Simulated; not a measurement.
# ZrB$_{2}$: all-electron results

```
Zr B
1.0
     3.16752    0.00000    0.00000
    -1.58376    2.74316    0.00000
     0.00000    0.00000    3.55239
Zr B
1 2
Cartesian
  0.0000 0.0000 0.0000
  0.0000 1.8288 1.7762
  1.5838 0.9144 1.7762
```

Atom numbers follow the list: Zr1, B2, B3.

Structure from Materials Project entry mp-1472 (possibly hypothetical), not relaxed further.

Methods: DFT, r2SCAN, all-electron LAPW, scalar-relativistic; DFT, r2SCAN, PAW with the program's default frozen-core files, scalar-relativistic.

For LAPW: a Γ-centred 15×15×12 k mesh, Fermi–Dirac smearing of 0.08 eV, basis error target 0.5 meV/atom, no spin polarisation. PAW takes a cutoff of 500 eV at this cell (files made with PBE, cores remade for this functional). The runs share mesh, smearing and spin set-up. Values come from LAPW unless marked.

```
Volume per atom       : 69.4 bohr³
Pressure at this cell : -0.09 GPa
```

Task: Density of states at the Fermi level (0.2 eV bin): what does the calculation give?

Result: 0.17 states/eV per cell.

Task: Predict this quantity. Bader charges (from the PAW run).

Result: Zr1 +1.64, B2 -0.82 e.

Task: Give the computed value. Löwdin charges (with 0.03 e of the cell spilling out of the atomic basis, so their sizes and signs hang on that basis).

Result: Zr1 0.78, B2 -0.37 e.

Task: Give the computed value. Band gap.

Result: none: bands cross the Fermi level, a metal.

Run times: of two timed runs behind this (inputs of 3 atoms), the shorter took 32 s of wall time and the longer 51 s, on one thread (processor not recorded). The program was a development build.
